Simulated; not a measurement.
## NaNiO2 under changes of volume

One of the cells (9.977 Å³/atom); the others are scaled copies at fixed shape and fractional positions:

```
CELL_PARAMETERS angstrom
2.66500 -1.43000 0.00000
2.66500 1.43000 0.00000
-1.95766 0.00000 5.23600
ATOMIC_POSITIONS crystal
Ni 0.00000 0.00000 0.00000
Na 0.50000 0.50000 0.50000
O 0.72200 0.72200 0.20500
O 0.27800 0.27800 0.79500
```

```yaml
Program: an electronic-structure code
Functional: r2SCAN
Potentials_or_basis: built-in PAW
Cutoff: "500 eV (not typed: the program's choice for these potentials)"
k_mesh: 11 × 11 × 5
Occupations: fermi-dirac, width 0.05 eV
Spin: collinear spin, ferromagnetic start
Starting_moments: "[1.0, 0.0, 0.0, 0.0] μB"
```

```csv
volume (Å³/atom),energy over the lowest point (meV/atom),pressure (GPa),largest force (eV/Å)
9.378,?,?,?
9.578,0.00,-0.3,0.880
9.778,2.44,-3.5,1.003
9.977,8.71,-6.4,1.114
10.177,18.38,-9.0,1.214
10.376,31.05,-11.3,1.304
10.576,46.40,-13.3,1.384
```

**Question.** What does the run at 9.378 Å³/atom give?

**Answer.** Energy over the lowest point 1.87 meV/atom; pressure 3.4 GPa; largest force 0.744 eV/Å.

Worked out: A Birch-Murnaghan fit of order 3 (a polynomial in V^(-2/3)) to the other rows has its minimum at 9.56 Å³/atom, just outside them, with B0 = V·E''(V) = 169 GPa and B' = 4.9 at fixed shape and positions, which overstates the stiffness. It gives 1.92 meV/atom at 9.378 Å³/atom, against the run's 1.87, and -dE/dV = 3.4 GPa, against 3.4.

Energies are extrapolated to zero smearing.

Caveats: the magnetic or orbital state may not be the lowest; a cell with one magnetic atom can't hold antiferromagnetic order, which such compounds often take; the PAW data sets come from PBE, with cores solved anew for the run's functional, which leaves a small shift of forces and pressure; forces of over 1 eV/Å show positions far from the minimum, so gaps and moduli don't describe the material at rest (some runs).

Timing: 7 timed runs behind this (r2SCAN single point; inputs of 4 atoms) took 40 to 57 s of wall time each (median 48 s), on one thread of Intel Xeon at 2.3 GHz. Launch command: `dft run input.yaml --threads 1 --pin off --max-ram 3584MiB --backend cpu --events-out ev --progress --plain --runs-dir out`. The hosts were shared with other jobs. The program was a development build.
